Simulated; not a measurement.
## EuZn₂Sb₂

The computed numbers are results of PBE, scalar-relativistic (collinear spin) in a plane-wave PAW code at 420 eV, 8×8×4 k-mesh, Gaussian smearing of 0.05 eV; PAW files: the program's generated set soft_2.

```yaml
crystal:
  lattice:
    - [4.55742, 0.00000, 0.00000]
    - [-2.27871, 3.94684, 0.00000]
    - [0.00000, 0.00000, 7.44756]
  atoms:
    - { symbol: Eu, position: [0.00000, 0.00000, 0.00000] }
    - { symbol: Sb, position: [0.66667, 0.33333, 0.73645] }
    - { symbol: Sb, position: [0.33333, 0.66667, 0.26355] }
    - { symbol: Zn, position: [0.66667, 0.33333, 0.35981] }
    - { symbol: Zn, position: [0.33333, 0.66667, 0.64019] }
```

The chain of runs began from a structure of the Materials Project database, expanded in volume; all values here are this work's own. Such entries can be computed or ordered models and not known phases.

The geometry is fixed. Moments are started on Eu in several ways. q is the propagation vector of an order in a doubled cell, in units of this cell's reciprocal vectors; doubled cells take an equivalent mesh or are counted from a ferromagnetic run in the same cell, unless said otherwise. Energies count from the first row, the state in which the cell was relaxed.

The starts:
- ferromagnetic
- no spin polarisation
- antiparallel, q = (0, 0, 1/2)
- antiparallel, q = (0, 1/2, 0)
- antiparallel, q = (0, 1/2, 1/2)

Q: Which start ends lowest?

A: Lowest, alike within 0.5 meV/atom: ferromagnetic; antiparallel, q = (0, 0, 1/2).

```csv
start,largest typed moment (μB),ΔE (meV/atom),gap on the mesh (eV),P (GPa),final spin moments (μB)
ferromagnetic,7.00,0.0,metal,0.0,Eu 6.83
no spin polarisation,0.00,1461.1,metal,-1.1,none
"antiparallel, q = (0, 0, 1/2)",7.00,0.2,metal,0.0,"Eu 6.83, -6.83"
"antiparallel, q = (0, 1/2, 0)",7.00,2.5,metal,0.1,"Eu 6.83, -6.83"
"antiparallel, q = (0, 1/2, 1/2)",7.00,2.6,metal,0.1,"Eu 6.82, -6.82"
```

The next distinct energy lies only 2.5 meV/atom above the lowest at one geometry; relaxing each state, or a finer mesh, could change the order.

The program noted a lower state or an instability beside: antiparallel, q = (0, 1/2, 0); antiparallel, q = (0, 1/2, 1/2). The lower rows of the table may be what it saw.

The atoms aren't at rest in: no spin polarisation (forces up to 0.16 eV/Å), so relaxing would lower that row.

The row without spin polarisation prices the pairing of the open shell's electrons, not a magnetic ordering energy.

Only orders that fit these small cells were tried, so the real crystal's order may be another.

Hund's first rule gives Eu²⁺ with 7 f electrons 7 unpaired spins, a spin moment of 7 μB; the run has 6.83 μB on Eu (atomic spheres) and 6.90 f electrons on orthogonalised orbitals. The moment is close to the ion's, so in this run the shell is localised and nearly fully polarised.

Without a U the 4f levels of Eu lie too near the Fermi level, so their share of the states there, and what hangs on it, is overstated. Scalar-relativistic only: spin–orbit splittings of the heavy atoms' levels are missing. Site moments are of spin, integrated over atomic spheres.

A lower state of the open shells can't be excluded.

Time and hardware: 7 of the runs behind this (inputs of 5 to 10 atoms) took 12 s to 3.5 min of wall time each (median 61 s), on 4 threads of Arm Neoverse V2. For example: PBE single point (5 runs, 5 to 10 atoms), 12 s to 3.5 min each; PBE cell relaxation (5 atoms), 66 s. Launch command: `dft run input.yaml --threads 4 --pin off --max-ram 7168MiB --backend cpu --events-out ev --progress --plain --runs-dir out`. Each time covers all that its run computed. The hosts were shared with other jobs. The program was a development build.
